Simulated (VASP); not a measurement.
Write the native input for VASP 6.6.1 that does the following.

```yaml
Task: single point
Functional: PBEsol
Potentials_or_basis: VASP PAW PBE potentials, release 64 (Ta_pv, Ru_pv)
Cutoff: 520 eV
k_mesh: 14 × 14 × 14, shifted
Occupations: gaussian, width 0.1 eV
Spin: no spin polarisation
Dipole_correction: no
Further_INCAR_settings: ALGO = Normal; EDIFF = 1e-06; NBANDS = 20
```

The structure of TaRu lies in POSCAR:

```
TaRu
1.0
   -3.1736664293      0.0000000000      0.0000000000
    0.0000000000     -3.1736664293      0.0000000000
    0.0000000000      0.0000000000      3.1736664293
Ta Ru
1 1
Direct
    0.5000000000      0.5000000000      0.5000000000
    0.0000000000      0.0000000000      0.0000000000
```

One way to write it, as run:

INCAR

```
SYSTEM = TaRu
ALGO = Normal
EDIFF = 1E-6
ENCUT = 520
GGA = PS
ISIF = 2
ISMEAR = 0
LASPH = .TRUE.
LCHARG = .FALSE.
LREAL = .FALSE.
LWAVE = .FALSE.
NBANDS = 20
NELM = 100
PREC = Accurate
SIGMA = 0.1
```

KPOINTS

```
Automatic mesh
0
Gamma
  14 14 14
  0.5 0.5 0.5
```

Potentials or basis: VASP PAW PBE potentials, release 64 (Ta_pv, Ru_pv).

Launch:

```bash
$ cat potpaw_PBE.64/Ta_pv/POTCAR potpaw_PBE.64/Ru_pv/POTCAR > POTCAR
$ mpirun -np 1 vasp_std > vasp.out
```

It gave:

```json
{
  "Pressure": "-8.0 GPa",
  "Band gap on the k mesh": "none (metal or under the smearing width)"
}
```

Caveat: the PAW data sets were made with another functional, which shifts forces and pressure a little.

Wall time 19 s on 1 thread of Intel(R) Xeon(R) Platinum 8488C (Sapphire Rapids), with other jobs on the host, peak memory 0.18 GiB.
